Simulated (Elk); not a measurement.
# MgO in Elk: the effect of functional

The system is MgO.

```xyz
2
Lattice="0.0000 2.0970 2.0970 2.0970 0.0000 2.0970 2.0970 2.0970 0.0000" Properties=species:S:1:pos:R:3 pbc="T T T"
Mg    0.0000    0.0000    0.0000
O     2.0970    2.0970    2.0970
```

The cell is a database's computed one.

Alike in all runs:

- Program: Elk 11.2.3 (patched build)
- Task: band structure
- Potentials or basis: APW+lo
- rgkmax: 8
- k mesh: 11 × 11 × 11
- Occupations: fermi-dirac, width 0.05 eV
- Spin: no spin polarisation

**Question.** One run gave: gap on the mesh 4.87 eV. Which functional did it use?
A. LDA
B. PBEsol
C. TB-mBJ
D. PBE

**Answer.** D.

```csv
functional,gap on the mesh (eV)
PBE,4.87
LDA,4.78
PBEsol,4.77
TB-mBJ,7.16
```

Caveats: this is a model potential without an energy functional, so only levels have meaning (some runs).

Timing: 4 timed runs behind this (inputs of 2 atoms) needed 9.9 to 48 s of wall time each, on 2 threads of Arm Neoverse V2. The hosts were shared, so the times are rough.
